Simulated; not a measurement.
A trial structure of SnCl2 was built thus: random cell by space group and Wyckoff sites (P4/mmm, No. 123). Lengths were set from tabulated atomic sizes, so they are only a guess.

```cif
data_structure
_symmetry_space_group_name_H-M 'P4/mmm'
_symmetry_Int_Tables_number 123
_cell_length_a 4.5701
_cell_length_b 4.5701
_cell_length_c 4.3232
_cell_angle_alpha 90.000
_cell_angle_beta 90.000
_cell_angle_gamma 90.000
_cell_volume 90.29
loop_
_atom_site_label
_atom_site_type_symbol
_atom_site_symmetry_multiplicity
_atom_site_Wyckoff_symbol
_atom_site_fract_x
_atom_site_fract_y
_atom_site_fract_z
_atom_site_occupancy
Sn1 Sn 1 a 0.00000 0.00000 0.00000 1
Cl1 Cl 2 h 0.50000 0.50000 0.25517 1
```

All numbers below come from DFT PBE, scalar-relativistic, plane waves, PAW. Cutoff 420 eV, Gaussian smearing, Γ-centred meshes. Cell and atoms relax first on a coarse mesh and then on a converged one. In between, the cell is made exact in the group found at 0.06 Å. The steps can't lower the symmetry of their start. No spin polarisation.

A guess keeps its type if space group and coordination stay and the shape of the cell changes little (axis ratios within about 15 %, angles within 6°); the volume may change.

Question: Will the relaxed cell still be of the starting type?

Answer: It doesn't keep its type. The symmetry stays P4/mmm (No. 123). The volume per atom grows by 10.1 %, from 30.1 to 33.1 Å³. The shortest distance goes from 2.12 Å (Cl–Cl) to 3.03 Å (Sn–Cl). The ratio c/a of the conventional cell changes by a factor of 2.22. Counting neighbours within 15 % of an atom's shortest distance, the start has Cl 2, Sn 8 and the end Cl 5, Sn 8. In detail, at the end Sn has 8 Cl at 3.03 Å and 4 Sn at 3.62 Å; Cl is surrounded by 4 Sn at 3.03 Å, 1 Cl at 3.25 Å and 4 Cl at 3.62 Å.

```cif
data_structure
_symmetry_space_group_name_H-M 'P4/mmm'
_symmetry_Int_Tables_number 123
_cell_length_a 3.6157
_cell_length_b 3.6157
_cell_length_c 7.6036
_cell_angle_alpha 90.000
_cell_angle_beta 90.000
_cell_angle_gamma 90.000
_cell_volume 99.40
loop_
_atom_site_label
_atom_site_type_symbol
_atom_site_symmetry_multiplicity
_atom_site_Wyckoff_symbol
_atom_site_fract_x
_atom_site_fract_y
_atom_site_fract_z
_atom_site_occupancy
Sn1 Sn 1 a 0.00000 0.00000 0.00000 1
Cl1 Cl 2 h 0.50000 0.50000 0.21388 1
```

Formation energies are uncorrected and refer to the elements' standard structures at the same level (Cl₂ as a molecule). The references include grey tin.

Question: At what energy does it end?

Answer: −0.868 eV/atom.

The last run used a 6×6×4 mesh (in the run's order of axes) for its 3-atom cell and Gaussian smearing of 0.02 eV. Weakly bound directions are ill-defined at this level, which has no dispersion term. Symmetry constrained the relaxation, so the result can be a saddle point. Another cell of SnCl2 relaxed alike, in Pnma (a cell as deposited in COD), lies 178 meV/atom lower, so this cell isn't the stable form at this level.

Wall-clock times, where recorded: PBE single point (3 atoms), 1.5 s; PBE cell relaxation (4 runs, 3 to 12 atoms), 7 to 74 s each. They ran on one thread of Intel Xeon Platinum 8488C (Sapphire Rapids). Launch command: `dft run input.yaml --threads 1 --pin off --max-ram 2560MiB --backend cpu --events-out ev --progress --plain --runs-dir out`. Each time covers all that its run computed. The hosts were shared, and the program was a development build.
